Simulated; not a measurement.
# Bands of TlBiS$_{2}$

```xyz
4
Lattice="2.0520 1.1848 7.2907 -2.0520 1.1848 7.2907 0.0000 -2.3695 7.2907" Properties=species:S:1:pos:R:3 pbc="T T T"
Tl    0.0000    0.0000   10.9360
Bi    0.0000    0.0000    0.0000
S     0.0000    0.0000    5.7392
S     0.0000    0.0000   16.1328
```

Atom numbers follow the list: Tl1, Bi2, S3, S4.

Conventional cell: a = 4.104 Å, b = 4.104 Å, c = 21.872 Å, α = 90.00°, β = 90.00°, γ = 120.00°. Tl (atom 1) is surrounded by 6 S at 3.16 Å. Bi (atom 2) is surrounded by 6 S at 2.83 Å. Around S (atom 3) lie 3 Bi at 2.83 Å and 3 Tl at 3.16 Å.

Structure: COD 2209681, as refined from experiment and not relaxed.

No spin–orbit coupling, which matters for the heavy atoms here.

Theory: DFT, PBEsol, all-electron LAPW, scalar-relativistic.

Settings: a Γ-centred 8×8×8 k mesh, Fermi–Dirac smearing of 0.03 eV, basis error target 1 meV/atom, no spin polarisation.

Points in fractions of the reciprocal vectors of this cell: Γ (0, 0, 0), T (0.5, 0.5, 0.5), H2 (0.816, 0.184, 0.5), H0 (0.5, -0.184, 0.184), L (0.5, 0, 0), S0 (0.342, -0.342, 0), S2 (0.658, 0, 0.342), F (0.5, 0, 0.5). The path runs Γ–T–H2–H0–L–Γ–S0–S2–F. Energies are in eV from the top of the valence band; (×n) counts levels within 4 meV of each other, which need not be degenerate by symmetry.

Q: List the levels at H0 between -20 and 6.5 eV.

A: -12.22, -12.11, -10.94, -10.68, -10.66, -10.64, -10.59, -10.57, -5.67, -4.56, -4.17, -3.48, -2.42, -1.65, -1.27, 2.29, 2.33, 3.56, 3.67, 4.40, 5.11.

Q: List the levels at T between -20 and 6.5 eV.

A: -14.15, -12.52, -10.75 (×2), -10.71, -10.65 (×2), -8.66, -6.03, -2.20 (×2), -1.76 (×2), -1.75, -0.68, 1.19, 2.14 (×2), 3.76, 5.29 (×2).

Q: List the levels at Γ between -20 and 6.5 eV.

A: -14.21, -12.32, -10.75 (×2), -10.71, -10.65 (×2), -9.10, -5.45, -2.27, -2.25 (×2), -1.66 (×2), 0.00, 0.25, 1.86 (×2), 5.46, 6.28 (×2).

Q: What is the band gap?

A: 0.25 eV, direct at Γ (so small a gap may close at points that the mesh and path miss).

Kohn–Sham gaps of semilocal functionals usually fall short of measured ones.

Timing: the run behind this (4 atoms in its input) took 2 min on one thread of Arm Neoverse V2, with a peak memory of 0.71 GiB. The command was `dft run input.yaml --threads 1 --pin off --max-ram 4096MiB --backend cpu --events-out ev --progress --plain --runs-dir out`. The host was shared with other jobs. The program was a development build.
